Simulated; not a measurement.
# AlN: the effect of functional

The system is AlN.

```
CELL_PARAMETERS angstrom
3.11300 0.00000 0.00000
-1.55650 2.69594 0.00000
0.00000 0.00000 4.98100
ATOMIC_POSITIONS crystal
Al 0.66667 0.33333 0.50000
Al 0.33333 0.66667 0.00000
N 0.66667 0.33333 0.88000
N 0.33333 0.66667 0.38000
```

Alike in all runs:

| Property | Result |
| --- | --- |
| Program | unnamed code |
| Task | band structure |
| Potentials or basis | all-electron LAPW, scalar-relativistic |
| Cutoff | 346 eV (chosen from the basis error) |
| Basis error allowed | 0.002 eV/atom |
| k mesh | 10 × 10 × 6 |
| Occupations | fermi-dirac, width 0.05 eV |
| Spin | no spin polarisation |

```csv
functional,gap on the mesh (eV),pressure (GPa),largest force (eV/Å)
PBEsol,?,?,?
LDA,4.24,-4.6,0.12
r2SCAN,4.89,-0.9,0.12
```

Question: What does the run with functional PBEsol give?

Answer: gap on the mesh 4.14 eV; pressure 0.1 GPa; largest force 0.13 eV/Å.

Time and hardware: 3 timed runs behind this (inputs of 4 atoms) needed 19 to 22 s of wall time each, on 2 threads of Arm Neoverse V2. The hosts were shared, and the program was a development build.
